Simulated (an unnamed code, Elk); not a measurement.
Files that Elk wrote for K, in atomic units. All numbers below come from DFT, PBE, all-electron APW+lo, Dirac cores, scalar-relativistic bands in Elk 11.2.3 with local patches.

```xyz
1
Lattice="0.0000 3.3919 3.3919 3.3919 0.0000 3.3919 3.3919 3.3919 0.0000" Properties=species:S:1:pos:R:3 pbc="T T T"
K     0.0000    0.0000    0.0000
```

Structure from Materials Project entry mp-10157 (possibly hypothetical), not relaxed further.

Settings: a Γ-centred 7×7×7 k mesh, Fermi–Dirac smearing of 0.0816 eV, R·Kmax = 8 on the mean sphere radius, lmax = 10, no spin polarisation; local orbitals for empty d or f shells were added to the species files; the unnamed code's LAPW agrees with Elk's plain run of this crystal in finding no gap (where the two part, Elk's levels and gaps are left out).

EVALCORE.OUT

```
Species :    1 (K), atom :    1
 n =  1, l =  0, k =  1 :   -129.2827370    
 n =  2, l =  0, k =  1 :   -12.84331633    
 n =  2, l =  1, k =  1 :   -10.22094491    
 n =  2, l =  1, k =  2 :   -10.11465842
```

LINENGY.OUT

```
Species : 1 (K), atom : 1
 APW functions :
  l = 0, energy derivative = 0 :   0.1500000000    
  l = 1, energy derivative = 0 :   0.1500000000    
  l = 2, energy derivative = 0 :   0.1500000000    
  l = 3, energy derivative = 0 :   0.1500000000    
  l = 4, energy derivative = 0 :   0.1500000000    
  l = 5, energy derivative = 0 :   0.1500000000    
  l = 6, energy derivative = 0 :   0.1500000000    
  l = 7, energy derivative = 0 :   0.1500000000    
  l = 8, energy derivative = 0 :   0.1500000000    
  l = 9, energy derivative = 0 :   0.1500000000    
  l = 10, energy derivative = 0 :   0.1500000000    
 local-orbital functions :
  l.o. = 1, l = 0, energy derivative = 0 :   0.1500000000    
  l.o. = 1, l = 0, energy derivative = 1 :   0.1500000000    
  l.o. = 2, l = 1, energy derivative = 0 :   0.1500000000    
  l.o. = 2, l = 1, energy derivative = 1 :   0.1500000000    
  l.o. = 3, l = 0, energy derivative = 0 :   0.1500000000    
  l.o. = 3, l = 0, energy derivative = 0 :   -1.148598674    
  l.o. = 4, l = 1, energy derivative = 0 :   0.1500000000    
  l.o. = 4, l = 1, energy derivative = 0 :  -0.5156964597    
  l.o. = 5, l = 2, energy derivative = 0 :   0.3000000000    
  l.o. = 5, l = 2, energy derivative = 1 :   0.3000000000    
  l.o. = 6, l = 2, energy derivative = 0 :   0.3000000000    
  l.o. = 6, l = 2, energy derivative = 1 :   0.3000000000    
  l.o. = 6, l = 2, energy derivative = 2 :   0.3000000000
```

Problem. The reference level, the Fermi level, lies at 0.02577 Ha. How far below it, in eV, is the 2p1/2 level of the first atom?

Solution. 278.83 eV.

Wall time: unnamed code, 3.3 s on one thread (processor not recorded). The unnamed code was a development build.
